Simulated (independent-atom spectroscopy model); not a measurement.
Simulated survey. Each area is atoms × Dirac-Hartree-Slater cross section × dipole angular factor (unpolarised light) × TPP-2M mean free path, with flat transmission and tabulated elemental binding energies, so there are no chemical shifts. The TPP-2M gap parameter is set to 0, which shortens the paths if the solid is an insulator. At this photon energy non-dipole terms are ignored and TPP-2M is extrapolated. Listed are full shells bound by more than 14 eV, with kinetic energy above 150 eV and area above 1 % of the strongest (a doublet is listed only if both partners pass the cuts on binding and kinetic energy, and then whole if its stronger partner passes 1 %); Auger lines and the 2s levels of N, O and F are left out, and shallow levels are bands in real solids. Conditions: photon energy 5414.7 eV, 54.7° between source and analyser; density 5.908 g/cm³.

Question: Every element of the compound shows at least one peak. Which elements are present, and in what ratio?

```csv
binding energy (eV),relative intensity
57.2,4.8
63.5,1.3
74.2,2.7
83.9,4.6
87.6,3.8
107.2,2.5
141.2,4.1
146.2,2.2
204.7,4.6
335.1,26.2
353.2,19.5
546.3,26.3
642.7,13.7
762.1,10.9
1070.8,19.7
1323.6,26.1
1359.1,14.1
1527.0,23.1
2206.0,100.0
2291.0,72.4
2743.0,67.9
3148.0,29.4
3425.0,18.3
```

In this model the signal per atom, relative to the largest, is 1.00 for the peak at 2206.0, 0.0986 for the peak at 1070.8, 0.261 for the peak at 1323.6.

Answer: Na₂AsAu. Assignments: 57.2 Au 5p3/2, 63.5 Na 2s, 74.2 Au 5p1/2, 83.9 Au 4f7/2, 87.6 Au 4f5/2, 107.2 Au 5s, 141.2 As 3p3/2, 146.2 As 3p1/2, 204.7 As 3s, 335.1 Au 4d5/2, 353.2 Au 4d3/2, 546.3 Au 4p3/2, 642.7 Au 4p1/2, 762.1 Au 4s, 1070.8 Na 1s, 1323.6 As 2p3/2, 1359.1 As 2p1/2, 1527.0 As 2s, 2206.0 Au 3d5/2, 2291.0 Au 3d3/2, 2743.0 Au 3p3/2, 3148.0 Au 3p1/2, 3425.0 Au 3s. Intensity over signal per atom gives Au 100.0/1.00 ≈ 100, Na 19.7/0.0986 ≈ 200, As 26.1/0.261 ≈ 100, in the ratio 1 : 2 : 1.
